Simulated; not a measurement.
# HfBRh$_{3}$: what symmetry allows forces and stress to be

```
CELL_PARAMETERS angstrom
4.09526 0.00000 0.00000
0.00000 4.09526 0.00000
0.00000 0.00000 4.09526
ATOMIC_POSITIONS crystal
Hf 0.00000 0.00000 0.00000
B 0.59157 0.50000 0.50000
Rh 0.00000 0.50000 0.50000
Rh 0.50000 0.50000 0.00000
Rh 0.50000 0.00000 0.50000
```

Computed with an electronic-structure code, DFT PBE, scalar-relativistic, plane waves, PAW.

Cutoff 420 eV; k points 8×8×8 on the computed 5-atom cell (Γ-centred); Gaussian smearing, width 0.10 eV; no spin polarisation.

This distorted cell has space group P4mm, with 8 operations.

Question: Without a calculation: in which directions can each atom feel a force?

Answer: A force must be left unchanged by every operation that keeps its atom in place, so it lies in the space that those operations leave fixed. Atoms that the group maps onto each other feel forces of one size.
| atom | site symmetry | operations at the site | equivalent to atom | allowed force (Cartesian) |
| --- | --- | --- | --- | --- |
| Hf1 | 4mm | 8 | 1 | along (1.00, 0.00, 0.00) |
| B2 | 4mm | 8 | 2 | along (1.00, 0.00, 0.00) |
| Rh3 | 4mm | 8 | 3 | along (1.00, 0.00, 0.00) |
| Rh4 | 2mm. | 4 | 4 | along (1.00, 0.00, 0.00) |
| Rh5 | 2mm. | 4 | 4 | along (1.00, 0.00, 0.00) |

That leaves 4 independent force components of 15, tied by 1 condition that the forces sum to zero, so 3 remain. A relaxation in this cell that keeps the symmetry moves the atoms in these directions alone.

Question: And the stress tensor?

Answer: It must be invariant under the point group, which leaves 2 independent components: yz, xz, xy vanish; yy = zz.

Question: Do the computed values obey this?

Answer: Yes. Forces (eV/Å):
```
Hf1  0.185  0.000  0.000
B2  -7.606  0.000  0.000
Rh3  8.265  0.000  0.000
Rh4 -0.422  0.000  0.000
Rh5 -0.422  0.000  0.000
```

Stress (GPa, compression positive, xx yy zz yz xz xy): 27.87 3.86 3.86 0.00 0.00 0.00. The program imposes the same operations on density, forces and stress, so this confirms the analysis and is no independent test of the calculation.

Spin–orbit coupling is left out, which can shift energies with elements as heavy as these.

Cost: the PBE single point behind this (5 atoms in its input) took 38 s of wall time on one thread (processor not recorded). Launch command: `dft run input.yaml --threads 1 --pin off --max-ram 1331MiB --backend cpu --events-out ev --progress --plain --runs-dir out`. The program was a development build.
